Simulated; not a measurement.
## TaSe2 under changes of volume

One of the cells (23.449 Å³/atom); the others are scaled copies at fixed shape and fractional positions:

```
Ta Se
1.0
     1.73590    1.00222    6.73927
    -1.73590    1.00222    6.73927
     0.00000   -2.00445    6.73927
Ta Se
1 2
Direct
  0.99994 0.99994 0.99994
  0.58417 0.58417 0.58417
  0.74889 0.74889 0.74889
```

Measurements of this composition are mostly on another form, of space group No. 194.

| Item | Value |
| --- | --- |
| Program | unnamed code |
| Functional | PBEsol |
| Potentials or basis | all-electron LAPW, scalar-relativistic |
| Cutoff | 269 eV (chosen from the basis error) |
| Basis error allowed | 0.002 eV/atom |
| k mesh | 9 × 9 × 9 |
| Occupations | fermi-dirac, width 0.05 eV |
| Spin | no spin polarisation |

| volume (Å³/atom) | energy over the lowest point (meV/atom) | pressure (GPa) | largest force (eV/Å) |
| --- | --- | --- | --- |
| 22.043 | 7.78 | 3.9 | 0.761 |
| 22.512 | 0.36 | 1.3 | 0.428 |
| 22.981 | 0.00 | -1.0 | 0.120 |
| 23.449 | 5.94 | -3.0 | 0.174 |
| 23.918 | 17.60 | -4.8 | 0.440 |
| 24.387 | 34.35 | -6.5 | 0.686 |
| 24.856 | ? | ? | ? |

Task: What does the run at 24.856 Å³/atom give?

Result: Energy over the lowest point 55.68 meV/atom; pressure -8.0 GPa; largest force 0.914 eV/Å.

Worked out: A Birch-Murnaghan fit of order 3 (a polynomial in V^(-2/3)) to the other rows has its minimum at 22.77 Å³/atom with B0 = V·E''(V) = 110 GPa and B' = 4.2 at fixed shape and positions, which overstates the stiffness. It gives 55.70 meV/atom at 24.856 Å³/atom, against the run's 55.68, and -dE/dV = -8.0 GPa, against -8.0.

Energies are extrapolated to zero smearing.

The runs don't all hold the same shells in valence.

Timing: 7 timed runs behind this (PBEsol single point; inputs of 3 atoms) took 61 to 81 s of wall time each (median 77 s), on 2 threads of Arm Neoverse V2. Launch command: `dft run input.yaml --threads 2 --pin off --max-ram 6144MiB --backend cpu --events-out ev --progress --plain --runs-dir out`. The hosts were shared, so the times are rough. The program was a development build.
